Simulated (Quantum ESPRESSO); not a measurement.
# AlAs under changes of volume

One of the cells (22.675 Å³/atom); the others are scaled copies at fixed shape and fractional positions:

```
As Al
1.0
     0.00000    2.83040    2.83040
     2.83040    0.00000    2.83040
     2.83040    2.83040    0.00000
As Al
1 1
Direct
  0.75000 0.75000 0.75000
  0.00000 0.00000 0.00000
```

| Property | Result |
| --- | --- |
| Program | Quantum ESPRESSO 7.5 |
| Functional | SOGGA |
| Potentials or basis | PseudoDojo 0.4.1 SR PBE standard |
| Cutoff | 1143 eV |
| Density cutoff | 4572 eV |
| k mesh | 8 × 8 × 8 |
| Occupations | fermi-dirac, width 0.05 eV |
| Spin | no spin polarisation |

```csv
volume (Å³/atom),energy over the lowest point (meV/atom),pressure (GPa),gap on the mesh (eV)
21.314,22.22,5.4,1.12
21.768,9.80,3.4,1.16
22.221,2.56,1.7,1.20
22.675,0.00,0.1,1.24
23.128,1.65,-1.3,1.27
23.582,7.09,-2.6,1.31
24.035,?,?,?
```

Task: What does the run at 24.035 Å³/atom give?

Result: Energy over the lowest point 15.94 meV/atom; pressure -3.7 GPa; gap on the mesh 1.34 eV.

Worked out: A Birch-Murnaghan fit of order 3 (a polynomial in V^(-2/3)) to the other rows has its minimum at 22.72 Å³/atom with B0 = V·E''(V) = 74 GPa and B' = 4.2. It gives 15.95 meV/atom at 24.035 Å³/atom, against the run's 15.94, and -dE/dV = -3.7 GPa, against -3.7. A straight line through the other rows of the gap, of slope 1.87 eV per unit of ln V, extrapolates to 1.35 eV, against the run's 1.34.

Energies are extrapolated to zero smearing.

Caveats: the potentials were made for another functional, which shifts forces and pressure; SOGGA exchange is joined with the correlation of PBE here.

A mesh can miss the band edges. Spin-orbit coupling on As is left out.

Cost: 7 timed runs behind this (SOGGA single point; inputs of 2 atoms) needed 22 to 32 s of wall time each (median 25 s), on one thread of Arm Neoverse V2. Launch command: `OMP_NUM_THREADS=1 pw.x -in pw.in > pw.out`. The hosts were shared, so the times are rough.
